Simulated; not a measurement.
# LuHg: from pressures at one cell to lattice constants

```xyz
2
Lattice="3.6070 0.0000 0.0000 0.0000 3.6070 0.0000 0.0000 0.0000 3.6070" Properties=species:S:1:pos:R:3 pbc="T T T"
Lu    1.8035    1.8035    1.8035
Hg    0.0000    0.0000    0.0000
```

The cell is COD entry 1523433, as deposited and not checked against the literature; nothing was relaxed.

Spin–orbit coupling is left out, though it moves levels of the heavy atoms by tenths of an eV or more.

All-electron LAPW, scalar-relativistic.

The runs use a Γ-centred 10×10×10 k mesh, Fermi–Dirac smearing of 0.05 eV, basis error target 0.25 meV/atom, no spin polarisation.

With PBE, a Birch–Murnaghan fit over five volumes gives V0 = 24.40 Å³/atom, B0 = 71.3 GPa and B0′ = 4.63. At the listed cell (23.46 Å³/atom) the functionals give these pressures:

| functional | P (GPa) |
| --- | --- |
| PBE | 3.05 |
| LDA | -4.17 |
| PBEsol | -1.11 |
| r²SCAN | 0.79 |

Task: Taking the stiffness at this cell, B = B0 + B0′P = 85.4 GPa, to hold for all functionals, estimate each one's zero-pressure volume for this shape.

Result: Murnaghan's form from the cell, V0 = V (1 − B0′P/B)^(−1/B0′), gives LDA 22.45, PBEsol 23.17, r²SCAN 23.69 Å³/atom, against 24.40 for PBE; in length, LDA -2.7 %, PBEsol -1.7 %, r²SCAN -1.0 % from PBE. Each functional's own stiffness differs, by 20 to 30 % at times, and the shifts of volume are uncertain by as much.

Time and hardware: 8 timed runs behind this (inputs of 2 atoms) took 32 to 69 s of wall time each (median 48 s), on one thread of Intel Xeon Platinum 8259CL (Skylake/Cascade Lake), where recorded. Launch command: `dft run input.yaml --threads 1 --pin off --max-ram 2048MiB --backend cpu --events-out ev --progress --plain --runs-dir out`. Some hosts were shared with other jobs. The program was a development build.
